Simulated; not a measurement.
Here is a calculation.

Contents of input.yaml:

```yaml
crystal:
  lattice:
    - [3.8634827889, 0.0, 0.0]
    - [-1.9317413945, 3.3458742423, 0.0]
    - [0.0, 0.0, 6.34144315]
  atoms:
    - { symbol: P, position: [0.6666666667, 0.3333333333, 0.874931] }
    - { symbol: P, position: [0.3333333333, 0.6666666667, 0.374931] }
    - { symbol: Al, position: [0.6666666667, 0.3333333333, 0.500069] }
    - { symbol: Al, position: [0.3333333333, 0.6666666667, 6.9e-05] }
kpoints:
  mp_grid: { grid: [8, 8, 4] }
scf:
  occupations: { method: fixed }
hamiltonian:
  xc: pbe
  pseudopotentials: { kind: all_electron, datasets: crystal }
output: {}
dielectric: {}
```

Potentials or basis: all-electron PAW datasets made for the crystal.

The run is started by

```sh
$ dft run input.yaml --threads 2 --pin off --max-ram 6144MiB --backend cpu --events-out ev --progress --plain --runs-dir out
```

Predict the electronic dielectric tensor (diagonal).

8.01, 8.01, 8.35.

Predict the Born charges (mean of the diagonal).

P -2.23; Al +2.23 e.

What does it give for the band gap on the k mesh?

1.94 eV, indirect (least direct gap 2.41 eV).

Born effective charge tensors (e):
atom 1, P
```
-2.18  0.00  0.00
 0.00 -2.18  0.00
 0.00  0.00 -2.34
```
atom 2, P
```
-2.18  0.00  0.00
 0.00 -2.18  0.00
 0.00  0.00 -2.34
```
atom 3, Al
```
2.18 0.00 0.00
0.00 2.18 0.00
0.00 0.00 2.34
```
atom 4, Al
```
2.18 0.00 0.00
0.00 2.18 0.00
0.00 0.00 2.34
```

A k mesh can miss the band edges. As with any semilocal functional, this PBE gap is likely too small.

Timing: the run behind this (4 atoms in its input) took 59 s of wall time on 2 threads of Intel Xeon Platinum 8488C (Sapphire Rapids), with a peak memory of 1.3 GiB. The host was shared with other jobs. The program was a development build.
